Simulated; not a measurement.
**How much do the gradients of K₃VS₄ depend on the method?**

Cell: a structure deposited in the COD, its atoms then relaxed with PBE in this cell.

Space group Pnma (No. 62); a = 9.1430, b = 10.5900, c = 9.1070 Å.

```
site  Wyckoff  site symmetry       x       y       z
  K1       8d              1  0.0519  0.9545  0.2078
  K9       4c            .m.  0.1398  0.2500  0.4132
   V       4c            .m.  0.2170  0.2500  0.9856
 S17       4c            .m.  0.9991  0.2500  0.0790
 S21       4c            .m.  0.1989  0.2500  0.7497
 S25       8d              1  0.3314  0.0820  0.0526
```

One atom of each set is listed.

First run. Computed with an electronic-structure code: DFT, PBE, plane waves and PAW, scalar-relativistic, 420 eV cutoff, Γ-centred 3×3×3 k-points, Fermi–Dirac smearing 0.02 eV.

```json
{"site": "K1", "V_zz (10²¹ V/m²)": "1.20", "η": "0.73"}
{"site": "K9", "V_zz (10²¹ V/m²)": "1.75", "η": "0.56"}
{"site": "V", "V_zz (10²¹ V/m²)": "-0.65", "η": "0.76"}
{"site": "S17", "V_zz (10²¹ V/m²)": "0.81", "η": "0.51"}
{"site": "S21", "V_zz (10²¹ V/m²)": "1.57", "η": "0.48"}
{"site": "S25", "V_zz (10²¹ V/m²)": "0.78", "η": "0.16"}
```

Second run. The same atoms and settings, except that the functional is r2SCAN and the cutoff is 500 eV.

**Question.** Given the first result, estimate the second.

**Answer.** 

```csv
site,V_zz,η,change of V_zz
K1,1.31,0.68,+0.11
K9,1.88,0.59,+0.13
V,-0.63,0.71,+0.02
S17,1.43,0.18,+0.62
S21,2.17,0.36,+0.60
S25,1.31,0.11,+0.53
```

The largest change of V_zz is on S17, from 0.81 to 1.43. In per cent, |V_zz| changes by +7 to +9 on K, -3 on V, +38 to +76 on S (all sites that start above 0.5). Where |V_zz| stays above 0.1, η moves most on S17, from 0.51 to 0.18.

Run times: of two timed runs behind this (inputs of 32 atoms), the shorter took 82 s of wall time and the longer 1.7 min, on 4 threads of Intel Xeon Platinum 8259CL (Skylake/Cascade Lake). Launch command: `dft run input.yaml --threads 4 --pin off --max-ram 8192MiB --backend cpu --events-out ev --progress --plain --runs-dir out`. The hosts were shared with other jobs. The program was a development build.
